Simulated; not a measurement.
Two states of VF$_{2}$

```yaml
crystal:
  lattice:
    - [4.80187, 0.00000, 0.00000]
    - [0.00000, 4.80187, 0.00000]
    - [0.00000, 0.00000, 3.23424]
  atoms:
    - { symbol: F, position: [0.30500, 0.30500, 0.00000] }
    - { symbol: F, position: [0.19500, 0.80500, 0.50000] }
    - { symbol: F, position: [0.69500, 0.69500, 0.00000] }
    - { symbol: F, position: [0.80500, 0.19500, 0.50000] }
    - { symbol: V, position: [0.00000, 0.00000, 0.00000] }
    - { symbol: V, position: [0.50000, 0.50000, 0.50000] }
```

Level: r2SCAN; 500 eV; 5×5×7 Γ-centred mesh; fermi-dirac occupations (width 0.1 eV); the program, fixed geometry.

State A: V5 up, V6 down (collinear spin). State B: V5 up, V6 up (collinear spin).

Which state is lower, and how do they differ?

They are level within 1 meV an atom.

```
state  free energy (meV/atom)  largest moment in a small sphere (μB)  net moment (μB/cell)  gap on mesh (eV)  pressure (GPa)  largest force (eV/Å)
    A                     0.5                                   2.26                  0.00              2.14            -0.5                  0.07
    B                     0.0                                   2.27                  6.00              1.47            -0.3                  0.06
```

Origin: a database entry at a rescaled volume. Caveats: an odd or shifted mesh can miss the band edges, so this level's true gap may be smaller.

Run times: of two timed runs behind this (inputs of 6 atoms), the shorter took 79 s of wall time and the longer 80 s, on one thread (processor not recorded). The program was a development build.
